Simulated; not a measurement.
# Two inputs for Be4Si2H2O9

Cell: a structure deposited in the COD.

Space group Cmc2_1 (No. 36); a = 8.7135, b = 15.2680, c = 4.5683 Å.

```
site  Wyckoff  site symmetry       x       y       z
 Be1       8b              1  0.8274  0.0525  0.8438
 Be5       8b              1  0.6736  0.2202  0.8491
  Si       8b              1  0.6749  0.1141  0.3460
 H13       4a            m..  0.5000  0.7006  0.5797
 H15       4a            m..  0.5000  0.3675  0.5470
 O17       8b              1  0.7101  0.1243  0.0000
 O21       8b              1  0.7905  0.0430  0.4935
 O25       8b              1  0.7062  0.2091  0.4988
 O29       4a            m..  0.5000  0.0847  0.4084
 O31       4a            m..  0.5000  0.2553  0.9123
 O33       4a            m..  0.5000  0.5876  0.9022
```

One atom of each set is listed; the run and its k-mesh use a cell of 34 atoms with edges of 8.79, 8.79, 4.57 Å.

Reference run. Method: Kohn–Sham DFT, PBE, plane waves and PAW, scalar-relativistic, 420 eV cutoff, Γ-centred 3×3×5 k-points, Fermi–Dirac smearing 0.02 eV.

Question: The input is changed as follows: `scf.occupations.width`: 0.02 → 0.001; `hamiltonian.xc`: pbe → rpbe. What happens to V_zz (10²¹ V/m²) and η?

Answer: 

| site | V_zz reference | η reference | V_zz changed | η changed |
| --- | --- | --- | --- | --- |
| Be1 | -0.20 | 0.57 | -0.20 | 0.57 |
| Be5 | -0.16 | 0.54 | -0.16 | 0.54 |
| Si | 0.58 | 0.55 | 0.58 | 0.54 |
| H13 | 2.85 | 0.10 | 2.85 | 0.10 |
| H15 | 4.70 | 0.07 | 4.70 | 0.07 |
| O17 | -6.22 | 0.65 | -6.32 | 0.65 |
| O21 | -6.16 | 0.75 | -6.26 | 0.74 |
| O25 | -6.03 | 0.69 | -6.14 | 0.68 |
| O29 | 8.72 | 0.20 | 8.83 | 0.20 |
| O31 | 12.29 | 0.57 | 12.64 | 0.58 |
| O33 | 11.43 | 0.60 | 11.74 | 0.61 |

The largest change of V_zz is on O31, from 12.29 to 12.64. In per cent, |V_zz| changes by 0 on Si, 0 on H, +1 to +3 on O (all sites that start above 0.5). The gap of 5.9 eV is far wider than the smearing, so the levels stay full or empty whatever the smearing's form; with a small gap this would fail. Its pressure is 8 GPa, against 4 GPa in the reference run. SCF iterations: 8 and 8.

On the reference run: At this cell the principal stresses reach 5 GPa in size with PBE, which can matter for small gradients. The largest force is 1.7 eV/Å, so the atoms aren't at the calculated equilibrium and relaxing them would move these values.

Of two timed runs behind this (inputs of 34 atoms), the shorter needed 47 s of wall time and the longer 50 s, on one thread of Intel Xeon Platinum 8488C (Sapphire Rapids). Launch command: `dft run input.yaml --threads 1 --pin off --max-ram 3072MiB --backend cpu --events-out ev --progress --plain --runs-dir out`. The hosts were shared, so the times are rough. The program was a development build.
